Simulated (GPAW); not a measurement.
Crystal: ZnS.

```
Zn S
1.0
     0.00000    2.70200    2.70200
     2.70200    0.00000    2.70200
     2.70200    2.70200    0.00000
Zn S
1 1
Direct
  0.75000 0.75000 0.75000
  0.00000 0.00000 0.00000
```

```yaml
Program: GPAW 26.7.0
Task: relaxation of cell and atoms
Functional: PBEsol
Dispersion: D4
Potentials_or_basis: PAW data sets generated in the run's folder for this functional
Cutoff: 600 eV
Basis: pw
k_mesh: 9 × 9 × 9
Occupations: fermi-dirac, width 0.05 eV
Spin: no spin polarisation
```

At the start: pressure -3.3 GPa; volume 19.73 Å³/atom.

**Question.** How do energy, volume and symmetry change on relaxing?

**Answer.** Over 3 steps the energy falls by 9.0 meV/atom and the volume is 18.83 Å³/atom (-4.6 %); space group F-43m (No. 216, to 0.05 Å).

The path:
```tsv
step	energy change (eV)	largest force (eV/Å)	pressure (GPa)	volume (Å³)
1	0.0000	0.0000	-3.35	39.45
2	-0.0065	0.0000	-2.74	39.11
3	-0.0180	0.0000	0.17	37.66
```

Final structure:
```
CELL_PARAMETERS angstrom
0.00000 2.66033 2.66033
2.66033 0.00000 2.66033
2.66033 2.66033 0.00000
ATOMIC_POSITIONS crystal
Zn 0.75000 0.75000 0.75000
S 0.00000 0.00000 0.00000
```

Caveat: the real-space grid changes only in steps as the cell moves.

Time and hardware: the PBEsol+D4 cell relaxation behind this (2 atoms in its input) needed 2.6 min of wall time on one thread of Intel Xeon Platinum 8375C (Ice Lake). The host was shared, so the time is rough.
